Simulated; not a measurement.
The system is InBi.

```
CELL_PARAMETERS angstrom
4.95890 0.00000 0.00000
0.00000 4.95890 0.00000
0.00000 0.00000 4.83960
ATOMIC_POSITIONS crystal
Bi 0.50000 0.00000 0.60820
Bi 0.00000 0.50000 0.39180
In 0.50000 0.50000 0.00000
In 0.00000 0.00000 0.00000
```

| Quantity | Value |
| --- | --- |
| Program | unnamed code |
| Task | relaxation of cell and atoms |
| Functional | BLYP |
| Potentials or basis | built-in PAW |
| Cutoff | 420 eV (not typed: the program's choice for these potentials) |
| k mesh | 6 × 6 × 6 |
| Occupations | fermi-dirac, width 0.05 eV |
| Spin | no spin polarisation |

At the start: volume 29.75 Å³/atom.

**Question.** Where does the relaxation end?

**Answer.** It ends after 10 steps and the volume is 35.92 Å³/atom (+20.7 %); space group P4/nmm (No. 129, to 0.05 Å).

The path:
| step | energy change (eV) | largest force (eV/Å) | volume (Å³) |
| --- | --- | --- | --- |
| 1 | 0.0000 | 0.0515 | 119.01 |
| 2 | -0.2751 | 0.1833 | 134.68 |
| 3 | -0.3026 | 0.1103 | 137.58 |
| 4 | -0.3290 | 0.0427 | 141.45 |
| 5 | -0.3309 | 0.0097 | 141.89 |
| 6 | -0.3395 | 0.0085 | 141.89 |
| 7 | -0.3413 | 0.0032 | 142.99 |
| 8 | -0.3416 | 0.0004 | 143.55 |
| 9 | -0.3416 | 0.0000 | 143.68 |
| 10 | -0.3419 | 0.0000 | 143.68 |

Final structure:
```yaml
crystal:
  lattice:
    - [5.07090, 0.00000, 0.00000]
    - [0.00000, 5.07090, 0.00000]
    - [0.00000, 0.00000, 5.58780]
  atoms:
    - { symbol: Bi, position: [0.50000, 0.00000, 0.65563] }
    - { symbol: Bi, position: [0.00000, 0.50000, 0.34437] }
    - { symbol: In, position: [0.50000, 0.50000, 0.00000] }
    - { symbol: In, position: [0.00000, 0.00000, 0.00000] }
```

Caveat: the volume moved by over 15 %; the plane-wave basis is chosen anew once the cell has moved, so the energies of steps on either side of that aren't comparable; the volume moved by +21 % from the deposited cell, more than functionals usually miss; the PAW data sets come from PBE, with cores solved anew for the run's functional, which leaves a small shift of forces and pressure.

The BLYP cell relaxation behind this (4 atoms in its input) took 57 s of wall time on 2 threads of Arm Neoverse V1, with a peak memory of 0.51 GiB. Command: `dft run input.yaml --threads 2 --pin off --max-ram 5120MiB --backend cpu --events-out ev --progress --plain --runs-dir out`. The host was shared, and the program was a development build.
